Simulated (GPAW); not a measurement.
Crystal: Fe3Ge.

```xyz
4
Lattice="0.0000 2.8756 2.8756 2.8756 0.0000 2.8756 2.8756 2.8756 0.0000" Properties=species:S:1:pos:R:3 pbc="T T T"
Ge    0.0000    0.0000    0.0000
Fe    4.3134    4.3134    4.3134
Fe    1.4378    1.4378    1.4378
Fe    2.8756    2.8756    2.8756
```

The cell comes from a database or a generator and needn't be the stable form of this composition.

Base run:

| Quantity | Value |
| --- | --- |
| Program | GPAW 26.7.0 |
| Functional | PBEsol |
| Potentials or basis | PAW data sets generated in the run's folder for this functional |
| Cutoff | 600 eV |
| Basis | pw |
| k mesh | 8 × 8 × 8 |
| Occupations | fermi-dirac, width 0.05 eV |
| Spin | collinear spin, ferromagnetic start |
| Starting moments | [0.0, 3.0, 3.0, 3.0] μB |
| Hubbard terms | Fe d U = 8 eV |

Its results: pressure 31.3 GPa; net moment 9.62 μB per cell; site moments Ge -0.01; Fe +3.54, +3.09 μB.

Question: The run is repeated on the same cell with these changes: hubbard terms from Fe d U = 8 eV to Fe d U = 3 eV. What comes out?

Answer: Pressure 9.7 GPa; net moment 8.23 μB per cell; site moments Ge -0.05; Fe +2.83, +2.84 μB.

Caveats: the U is typed as a test and isn't derived for this compound; the pressure on the cell as given is tens of GPa (some runs).

Run times: of two timed runs behind this (PBEsol+U band structure; inputs of 4 atoms), the shorter took 4.3 min of wall time and the longer 4.6 min, on one thread of Arm Neoverse V1. The hosts were shared with other jobs, which can slow a run.
